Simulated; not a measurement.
The system is YSb.

```
Sb Y
1.0
     0.00000    3.09500    3.09500
     3.09500    0.00000    3.09500
     3.09500    3.09500    0.00000
Sb Y
1 1
Direct
  0.00000 0.00000 0.00000
  0.50000 0.50000 0.50000
```

Base run:

| Item | Value |
| --- | --- |
| Program | unnamed code |
| Functional | PBEsol |
| Potentials or basis | all-electron LAPW, scalar-relativistic |
| Cutoff | 182 eV |
| Density cutoff | 730 eV |
| Basis error allowed | 0.001 eV/atom |
| k mesh | 8 × 8 × 8 |
| Occupations | fermi-dirac, width 0.05 eV |
| Spin | no spin polarisation |
| Hubbard terms | Y d U = 6 eV |

Its results: band gap on the k mesh 0.74 eV, indirect (least direct gap 1.60 eV); pressure 6.4 GPa.

Question: The run is repeated on the same cell with these changes: hubbard terms from Y d U = 6 eV to Y d U = 2 eV. What comes out?

Answer: Band gap on the k mesh none (metal or under the smearing width); pressure 0.5 GPa.

Caveats: U is the effective U less J, on atomic orbitals that reach past the spheres; the U is typed as a test and isn't derived for this compound; spin-orbit coupling is left out, which moves the levels of the heavy elements (some runs); U without spin polarisation on a metal has little footing (some runs).

A k mesh can miss the band edges.

Not every run made on this cell is shown here.

Cost: of two timed runs behind this (inputs of 2 atoms), the shorter needed 5 s of wall time and the longer 5.2 s, on one thread of Intel Xeon 6975P-C (Granite Rapids). Launch command: `dft run input.yaml --threads 1 --pin off --max-ram 3072MiB --backend cpu --events-out ev --progress --plain --runs-dir out`. The hosts were shared with other jobs. The program was a development build.
